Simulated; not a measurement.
Space group Fm-3m (No. 225). a = 6.702 Å, b = 6.702 Å, c = 6.702 Å, α = 90.00°, β = 90.00°, γ = 90.00°
```csv
atom,site,symmetry,x,y,z
Li,4b,m-3m,0.5000,0.0000,0.0000
Li,8c,-43m,0.2500,0.7500,0.7500
Pb,4a,m-3m,0.0000,0.0000,0.0000
```

Equation of state of this Li3Pb structure (not necessarily the ground state), with shape and atoms relaxed at each volume where symmetry leaves them free. It has no gap at any of these volumes. Level of theory: DFT PBE, scalar-relativistic, plane waves, PAW.

Cutoff 420 eV; k points 12×12×12 on the computed 4-atom cell (Γ-centred); Gaussian smearing, width 0.10 eV; no spin polarisation.

```tsv
V (Å³/atom)	E − E(largest V) (meV/atom)	P (GPa)
16.554	13.37	4.17
17.119	1.04	2.88
17.683	-7.07	1.77
18.247	-11.57	0.81
18.812	-12.94	-0.01
19.376	-11.61	-0.72
19.940	-7.96	-1.33
20.693	0.00	-2.02
```

**Question.** Fit a third-order Birch–Murnaghan equation to E(V).

**Answer.** V0 = 18.80 Å³/atom, B0 = 26 GPa, B0' = 3.9.

Spin-orbit coupling is left out, which matters for the bands of heavy elements.

Wall time of the runs with 4 atoms in the input, where recorded: PBE single point (7 runs), 4.2 to 7.1 s each; PBE cell relaxation, 17 s. They ran on one thread of Arm Neoverse V1. Each time covers all that its run computed. The hosts were shared, and the program was a development build.
